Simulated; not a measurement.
## Spin-resolved density of states of EuN (Fm-3m)

```xyz
2
Lattice="0.0000 2.5070 2.5070 2.5070 0.0000 2.5070 2.5070 2.5070 0.0000" Properties=species:S:1:pos:R:3 pbc="T T T"
Eu    0.0000    0.0000    0.0000
N     2.5070    2.5070    2.5070
```

Geometry: a structure as deposited in COD; nothing is relaxed.

Functional, mesh and filling: PBE, 11×11×11 k mesh, Fermi–Dirac smearing of 0.05 eV. LAPW is all-electron LAPW. Site moments are integrated in spheres about the atoms. Start moments (μB): Eu1 7. DFT+U (Dudarev's form): U = 4.0 eV on Eu f.

Density of states, smoothed by a Gaussian of 0.15 eV:

| E − E_F (eV) | majority (states/eV/cell) | minority (states/eV/cell) |
| --- | --- | --- |
| -7.00 | 0.00 | 0.00 |
| -6.70 | 0.00 | 0.00 |
| -6.40 | 0.00 | 0.00 |
| -6.10 | 0.00 | 0.00 |
| -5.80 | 0.00 | 0.00 |
| -5.50 | 0.00 | 0.00 |
| -5.20 | 0.00 | 0.00 |
| -4.90 | 0.00 | 0.00 |
| -4.60 | 0.00 | 0.00 |
| -4.30 | 0.00 | 0.00 |
| -4.00 | 0.65 | 0.00 |
| -3.70 | 5.43 | 0.01 |
| -3.40 | 8.97 | 0.10 |
| -3.10 | 4.95 | 0.29 |
| -2.80 | 0.56 | 0.58 |
| -2.50 | 0.66 | 0.73 |
| -2.20 | 0.74 | 0.81 |
| -1.90 | 0.94 | 1.26 |
| -1.60 | 1.39 | 1.37 |
| -1.30 | 1.67 | 1.48 |
| -1.00 | 1.87 | 1.85 |
| -0.70 | 1.09 | 1.19 |
| -0.40 | 0.56 | 0.31 |
| -0.10 | 0.94 | 0.01 |
| 0.20 | 2.03 | 0.00 |
| 0.50 | 0.61 | 0.00 |
| 0.80 | 0.19 | 0.01 |
| 1.10 | 0.13 | 0.05 |
| 1.40 | 0.12 | 0.09 |
| 1.70 | 0.15 | 0.13 |
| 2.00 | 0.18 | 0.17 |
| 2.30 | 0.22 | 0.21 |
| 2.60 | 0.26 | 0.26 |
| 2.90 | 0.32 | 0.32 |
| 3.20 | 0.38 | 0.46 |
| 3.50 | 0.43 | 0.59 |
| 3.80 | 0.45 | 0.56 |
| 4.10 | 0.44 | 0.87 |
| 4.40 | 0.44 | 2.27 |

Question: What spin moment does the cell carry?

Answer: 6.00 μB. Site moments (μB): Eu1 6.20, N2 -0.27.

Löwdin populations of d and f shells (filled inner shells left out):

```csv
shell,up,down
Eu1 5d,1.08,0.92
Eu1 4f,6.18,0.06
```

Further occupied bands lie below the window, the nearest with its top at -10.7 eV.

Spin–orbit coupling is left out although heavy atoms are present. With open f shells a run can end in a state that isn't the lowest. None of this fixes the real material's magnetic order: only patterns that fit the cell were computed, at zero temperature, with a functional that can overstate moments.

The run behind this (2 atoms in its input) took 14 min (wall time) on one thread of Arm Neoverse V2, with a peak memory of 1.9 GiB. The command was `dft run input.yaml --threads 1 --pin off --max-ram 3072MiB --backend cpu --events-out ev --progress --plain --runs-dir out`. The host was shared with other jobs. The program was a development build.
